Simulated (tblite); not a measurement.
# GFN2-xTB (tblite) on ScF3: a test of settings

Which settings matter? One reference run, then one change at a time; some changes are unwise on purpose.

Program: tblite 0.8.0. Level of theory: GFN2-xTB (tblite), atoms fixed, no spin polarisation. These are calculated values, not measurements.

## Step 1: Starting point

Symmetry: Pm-3m, No. 221, cubic system. Conventional cell: a = 4.030 Å, b = 4.030 Å, c = 4.030 Å, α = 90.00°, β = 90.00°, γ = 90.00°. Sc (site symmetry m-3m) has 6 F at 2.01 Å as nearest neighbours. Around F (site symmetry 4/mmm) lie 2 Sc at 2.01 Å.

As a file:

```xyz
4
Lattice="4.0298 0.0000 0.0000 0.0000 4.0298 0.0000 0.0000 0.0000 4.0298" Properties=species:S:1:pos:R:3 pbc="T T T"
Sc    0.0000    0.0000    0.0000
F     2.0149    0.0000    0.0000
F     0.0000    2.0149    0.0000
F     0.0000    0.0000    2.0149
```

## Step 2: The reference run

run.py

```python
import json
from ase import Atoms
from ase.build import make_supercell
from ase.units import Bohr, GPa, Hartree
from tblite.interface import Calculator

atoms = Atoms(['Sc', 'F', 'F', 'F'],
              cell=[[4.029756, -0.0, 0.0], [-0.0, 4.029756, 0.0], [0.0, 0.0, 4.029756]],
              scaled_positions=[[0.0, -0.0, 0.0], [0.5, -0.0, 0.0], [0.0, 0.5, -0.0], [0.0, -0.0, 0.5]],
              pbc=True)
cluster = make_supercell(atoms, [[3, 0, 0], [0, 3, 0], [0, 0, 3]])
calc = Calculator('GFN2-xTB', cluster.numbers, cluster.positions / Bohr, lattice=cluster.cell[:] / Bohr, periodic=cluster.pbc)
calc.set('temperature', 0.02 / Hartree)
calc.set('max-iter', 150)
res = calc.singlepoint()
levels = res.get('orbital-energies') * Hartree
nv = round(res.get('orbital-occupations').sum() / 2)
cells = len(cluster) // len(atoms)
out = {'energy_per_cell': res.get('energy') * Hartree / cells, 'homo': levels[nv - 1], 'lumo': levels[nv],
       'stress': (-res.get('virial') * Hartree / cluster.get_volume() / GPa).tolist(), 'charges': res.get('charges')[:len(atoms)].tolist(), 'electrons': 2 * nv / cells}
json.dump(out, open('results.json', 'w'))
for key, value in out.items():
    print(key, value)
```

The run is started by

```console
python run.py
```

Standard output:

```text
------------------------------------------------------------
  cycle        total energy    energy error   density error
------------------------------------------------------------
      1     -414.9750510705  -4.1540123E+02   3.0667991E-01
      2     -419.0181596648  -4.0431086E+00   1.5639520E-01
      3     -419.2921786759  -2.7401901E-01   5.1366121E-02
      4     -419.4710773163  -1.7889864E-01   4.9041261E-02
      5     -419.5757904963  -1.0471318E-01   7.8936675E-03
      6     -419.5796380480  -3.8475518E-03   2.9943389E-03
      7     -419.5800947881  -4.5674006E-04   1.8901285E-04
      8     -419.5800961509  -1.3627798E-06   3.0337802E-05
      9     -419.5800961732  -2.2349184E-08   5.5911481E-06
------------------------------------------------------------

 total:                                  14.438 sec
energy_per_cell -422.865035744855
homo -14.869052628420393
lumo -12.093281031629989
stress [[-0.12122614678440434, -9.837133087153624e-08, -9.83713540646353e-08], [-9.837133088298874e-08, -0.12122614678422457, -9.837134240280335e-08], [-9.837135405007152e-08, -9.837134242409849e-08, -0.12122614678420766]]
charges [1.18254832700716, -0.39418275604257413, -0.394182756042577, -0.3941827560425799]
electrons 24.0
```

It took 15 s on 1 thread of Arm Neoverse N1, shared host; peak memory 0.14 GiB.

Gap 2.78 eV; pressure -0.1 GPa. The 108 atoms of the cluster fold only a few k-points onto the zone centre, so gap and energy may not be converged in the cluster's size.

## Step 3: Change: temperature = 0.3

Changes to run.py since step 2:

```diff
@@ -12,3 +12,3 @@
 calc = Calculator('GFN2-xTB', cluster.numbers, cluster.positions / Bohr, lattice=cluster.cell[:] / Bohr, periodic=cluster.pbc)
-calc.set('temperature', 0.02 / Hartree)
+calc.set('temperature', 0.3 / Hartree)
 calc.set('max-iter', 150)
```

The run is started by

```console
python run.py
```

Standard output:

```text
------------------------------------------------------------
  cycle        total energy    energy error   density error
------------------------------------------------------------
      1     -414.9750808079  -4.1540126E+02   3.0667954E-01
      2     -419.0365049605  -4.0614242E+00   1.5574230E-01
      3     -418.9084348127   1.2807015E-01   7.3017331E-02
      4     -419.4768119269  -5.6837711E-01   6.4201703E-02
      5     -419.5965916390  -1.1977971E-01   1.8331370E-02
      6     -419.6128706933  -1.6279054E-02   9.3880053E-03
      7     -419.6175442390  -4.6735457E-03   8.0481346E-04
      8     -419.6175688859  -2.4646874E-05   5.6734825E-04
      9     -419.6175865585  -1.7672597E-05   4.7198289E-05
     10     -419.6175866261  -6.7627298E-08   3.0367536E-05
     11     -419.6175866669  -4.0774069E-08   1.2257940E-05
------------------------------------------------------------

 total:                                  14.771 sec
energy_per_cell -422.9028197557787
homo -14.86714527118998
lumo -11.969820250975323
stress [[0.08108912082586162, -9.329279677268708e-08, -9.329281292713698e-08], [-9.329279676137026e-08, 0.08108912082607211, -9.329281464149993e-08], [-9.329281291308008e-08, -9.329281467195866e-08, 0.08108912082610721]]
charges [1.1570627664420239, -0.38568741168904186, -0.38568741168902165, -0.3856874116890159]
electrons 24.0
```

It took 16 s on 1 thread of Arm Neoverse N1, shared host; peak memory 0.14 GiB.

Against the reference run the gap moves by +0.12 eV and the energy by -9.4 meV/atom. At a high electronic temperature the free energy holds a large −TS term.

## Step 4: Change: mixer-damping = 0.7

Changes to run.py since step 3:

```diff
@@ -12,4 +12,5 @@
 calc = Calculator('GFN2-xTB', cluster.numbers, cluster.positions / Bohr, lattice=cluster.cell[:] / Bohr, periodic=cluster.pbc)
-calc.set('temperature', 0.3 / Hartree)
+calc.set('temperature', 0.02 / Hartree)
 calc.set('max-iter', 150)
+calc.set('mixer-damping', 0.7)
 res = calc.singlepoint()
```

The run is started by

```console
python run.py
```

Standard output:

```text
------------------------------------------------------------
  cycle        total energy    energy error   density error
------------------------------------------------------------
      1     -414.9750510705  -4.1540123E+02   3.0667991E-01
      2     -417.8609872666  -2.8859362E+00   1.1033682E-01
      3     -419.2616311644  -1.4006439E+00   8.1694542E-02
      4     -419.5753469138  -3.1371575E-01   1.1941891E-02
      5     -419.5799299694  -4.5830556E-03   1.7329149E-03
      6     -419.5800925029  -1.6253359E-04   2.4984682E-04
      7     -419.5800961595  -3.6565548E-06   1.8362906E-05
      8     -419.5800961743  -1.4823172E-08   2.8819756E-06
------------------------------------------------------------

 total:                                  14.293 sec
energy_per_cell -422.86503574595275
homo -14.869052020973605
lumo -12.093250687428279
stress [[-0.12121701518165126, -9.83741550008372e-08, -9.837415442038959e-08], [-9.837415496731163e-08, -0.1212170151814807, -9.837415977772559e-08], [-9.837415441110949e-08, -9.837415975203618e-08, -0.12121701518147314]]
charges [1.1825590181663024, -0.3941860433174711, -0.3941860433174804, -0.39418604331747975]
electrons 24.0
```

Wall time 15 s (1 thread of Arm Neoverse N1, shared host); peak memory 0.14 GiB.

Against the reference run the gap moves by 0.00 eV and the energy by 0.0 meV/atom.

## Step 5: Change: temperature = 0.001

Changes to run.py since step 4:

```diff
@@ -12,5 +12,4 @@
 calc = Calculator('GFN2-xTB', cluster.numbers, cluster.positions / Bohr, lattice=cluster.cell[:] / Bohr, periodic=cluster.pbc)
-calc.set('temperature', 0.02 / Hartree)
+calc.set('temperature', 0.001 / Hartree)
 calc.set('max-iter', 150)
-calc.set('mixer-damping', 0.7)
 res = calc.singlepoint()
```

The run is started by

```console
python run.py
```

Standard output:

```text
------------------------------------------------------------
  cycle        total energy    energy error   density error
------------------------------------------------------------
      1     -414.9750510705  -4.1540123E+02   3.0667991E-01
      2     -419.0181596648  -4.0431086E+00   1.5639520E-01
      3     -419.2921786759  -2.7401901E-01   5.1366121E-02
      4     -419.4710773163  -1.7889864E-01   4.9041261E-02
      5     -419.5757904963  -1.0471318E-01   7.8936675E-03
      6     -419.5796380480  -3.8475518E-03   2.9943389E-03
      7     -419.5800947881  -4.5674006E-04   1.8901285E-04
      8     -419.5800961509  -1.3627798E-06   3.0337802E-05
      9     -419.5800961732  -2.2349184E-08   5.5911481E-06
------------------------------------------------------------

 total:                                  14.422 sec
energy_per_cell -422.865035744855
homo -14.869052628420393
lumo -12.093281031629989
stress [[-0.12122614678440434, -9.837133087153624e-08, -9.83713540646353e-08], [-9.837133088298874e-08, -0.12122614678422457, -9.837134240280335e-08], [-9.837135405007152e-08, -9.837134242409849e-08, -0.12122614678420766]]
charges [1.18254832700716, -0.39418275604257413, -0.394182756042577, -0.3941827560425799]
electrons 24.0
```

It took 15 s on 1 thread of Arm Neoverse N1, shared host; peak memory 0.14 GiB.

Against the reference run the gap moves by 0.00 eV and the energy by 0.0 meV/atom.

## Step 6: Change: charge = 2.0

Changes to run.py since step 5:

```diff
@@ -11,4 +11,4 @@
 cluster = make_supercell(atoms, [[3, 0, 0], [0, 3, 0], [0, 0, 3]])
-calc = Calculator('GFN2-xTB', cluster.numbers, cluster.positions / Bohr, lattice=cluster.cell[:] / Bohr, periodic=cluster.pbc)
-calc.set('temperature', 0.001 / Hartree)
+calc = Calculator('GFN2-xTB', cluster.numbers, cluster.positions / Bohr, lattice=cluster.cell[:] / Bohr, charge=2.0, periodic=cluster.pbc)
+calc.set('temperature', 0.02 / Hartree)
 calc.set('max-iter', 150)
```

The run is started by

```console
python run.py
```

Standard output:

```text
------------------------------------------------------------
  cycle        total energy    energy error   density error
------------------------------------------------------------
      1     -413.9292652220  -4.1435545E+02   3.0322648E-01
      2     -417.9115556475  -3.9822904E+00   1.5444283E-01
      3     -418.1872614739  -2.7570583E-01   5.0940777E-02
      4     -418.3596299101  -1.7236844E-01   4.8642167E-02
      5     -418.4628619379  -1.0323203E-01   7.7032618E-03
      6     -418.4591229536   3.7389843E-03   7.2154612E-03
      7     -418.4668247117  -7.7017581E-03   3.3303950E-03
      8     -418.4676246564  -7.9994469E-04   2.1235466E-03
      9     -418.4667990546   8.2560180E-04   2.1294438E-03
     10     -418.4680776369  -1.2785823E-03   7.1986537E-04
     11     -418.4681316042  -5.3967268E-05   3.1125023E-04
     12     -418.4681405306  -8.9264006E-06   2.1874661E-04
     13     -418.4681483022  -7.7716382E-06   1.4918822E-04
     14     -418.4681529717  -4.6694866E-06   7.6793228E-05
     15     -418.4681534603  -4.8856720E-07   4.2918480E-05
     16     -418.4681536033  -1.4301071E-07   3.3365528E-05
     17     -418.4681536784  -7.5129208E-08   2.8187482E-05
     18     -418.4681537699  -9.1501818E-08   2.1682445E-05
     19     -418.4681536854   8.4501835E-08   2.1860693E-05
     20     -418.4681538132  -1.2777707E-07   1.5051606E-05
------------------------------------------------------------

 total:                                  16.228 sec
energy_per_cell -421.74438786351607
homo -15.545319128185529
lumo -15.545319124088754
stress [[0.16794110211782828, -8.665512964473428e-08, -8.65550300892266e-08], [-8.665512963549033e-08, 0.167940960058665, -8.662880927021579e-08], [-8.655503007697237e-08, -8.662880930308376e-08, 0.16794100653788893]]
charges [1.1876659878308087, -0.37129992257232725, -0.37129429599927555, -0.37127614340972204]
electrons 23.925925925925927
```

Run time: 17 s. Hardware: 1 thread of Arm Neoverse N1, shared host; peak memory 0.14 GiB.

A charged periodic cell is another system, so nothing is compared.

## Step 7: Change: cluster = 1x1x1

Changes to run.py since step 6:

```diff
@@ -10,4 +10,4 @@
               pbc=True)
-cluster = make_supercell(atoms, [[3, 0, 0], [0, 3, 0], [0, 0, 3]])
-calc = Calculator('GFN2-xTB', cluster.numbers, cluster.positions / Bohr, lattice=cluster.cell[:] / Bohr, charge=2.0, periodic=cluster.pbc)
+cluster = make_supercell(atoms, [[1, 0, 0], [0, 1, 0], [0, 0, 1]])
+calc = Calculator('GFN2-xTB', cluster.numbers, cluster.positions / Bohr, lattice=cluster.cell[:] / Bohr, periodic=cluster.pbc)
 calc.set('temperature', 0.02 / Hartree)
```

The run is started by

```console
python run.py
```

Standard output:

```text
------------------------------------------------------------
  cycle        total energy    energy error   density error
------------------------------------------------------------
      1     -15.14475734813  -1.5160542E+01   3.1194441E-01
      2     -15.30452351664  -1.5976617E-01   1.6807241E-01
      3     -15.33162235295  -2.7098836E-02   6.4648380E-02
      4     -15.33224285529  -6.2050234E-04   2.0471015E-02
      5     -15.33346694260  -1.2240873E-03   2.4152058E-04
      6     -15.33346657408   3.6851924E-07   3.8033315E-04
      7     -15.33346694407  -3.6998731E-07   3.6659810E-06
------------------------------------------------------------

 total:                                   0.594 sec
energy_per_cell -417.24488810693947
homo -14.669495682048852
lumo -13.599313388738217
stress [[7.16990075077506, -3.602710586635994e-07, -3.6027106610483514e-07], [-3.6027105869212805e-07, 7.16990075077517, -3.602710517275024e-07], [-3.602710658766103e-07, -3.6027105167109037e-07, 7.169900750775256]]
charges [1.5424905150453334, -0.5141635050150193, -0.5141635050150224, -0.5141635050150186]
electrons 24.0
```

It took 1.5 s on 1 thread of Arm Neoverse N1, shared host; peak memory 0.091 GiB.

Against the reference run the gap moves by -1.71 eV and the energy by +1405.0 meV/atom. One cell at the zone centre alone can't describe the crystal.

## Step 8: Results

| change | ends | gap (eV) | energy (meV/atom) | pressure (GPa) | time |
| --- | --- | --- | --- | --- | --- |
| none | converged | 2.78 | 0 | -0.1 | 15 s |
| temperature = 0.3 | converged | +0.12 | -9.4 | +0.2 | 16 s |
| mixer-damping = 0.7 | converged | 0.00 | 0.0 | 0.0 | 15 s |
| temperature = 0.001 | converged | 0.00 | 0.0 | 0.0 | 15 s |
| charge = 2.0 | converged | – | – | – | 17 s |
| cluster = 1x1x1 | converged | -1.71 | +1405.0 | +7.3 | 1.5 s |

The first row holds values, the others changes from it. Keys are the program's: temperature in eV (tblite) or K (CP2K), cutoffs in Ry, CUTOFP in Å. Among the numerical settings, cluster = 1x1x1 moves the energy most (+1405.0 meV/atom). The changed runs test settings; they are no properties of the crystal.
